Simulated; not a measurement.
Crystal: ZrSiS.

```xyz
6
Lattice="3.5440 0.0000 0.0000 0.0000 3.5440 0.0000 0.0000 0.0000 8.0550" Properties=species:S:1:pos:R:3 pbc="T T T"
Zr    1.7720    0.0000    5.8600
Zr    0.0000    1.7720    2.1950
S     1.7720    0.0000    3.0448
S     0.0000    1.7720    5.0102
Si    1.7720    1.7720    0.0000
Si    0.0000    0.0000    0.0000
```

Base run:

```yaml
Program: an electronic-structure code
Functional: PBE
Potentials_or_basis: built-in PAW
Cutoff: "420 eV (not typed: the program's choice for these potentials)"
k_mesh: 8 × 8 × 4
Occupations: fermi-dirac, width 0.05 eV
Spin: no spin polarisation
```

Its results: band gap on the k mesh none (metal or under the smearing width); pressure 1.9 GPa; largest force 0.323 eV/Å.

**Question.** The run is repeated on the same cell with these changes: functional from PBE to LDA. What comes out?

**Answer.** Band gap on the k mesh none (metal or under the smearing width); pressure -5.0 GPa; largest force 0.243 eV/Å.

LDA binds more tightly than PBE, so the same cell stands under less pressure.

Caveats: the PAW data sets come from PBE, with cores solved anew for the run's functional, which leaves a small shift of forces and pressure (some runs).

Wall times with 6 atoms in the input: LDA band structure, 4.7 s; PBE band structure, 5 s. They ran on 2 threads of Intel Xeon 6975P-C (Granite Rapids). This isn't a like-for-like benchmark. The hosts were shared, so the times are rough. The program was a development build.
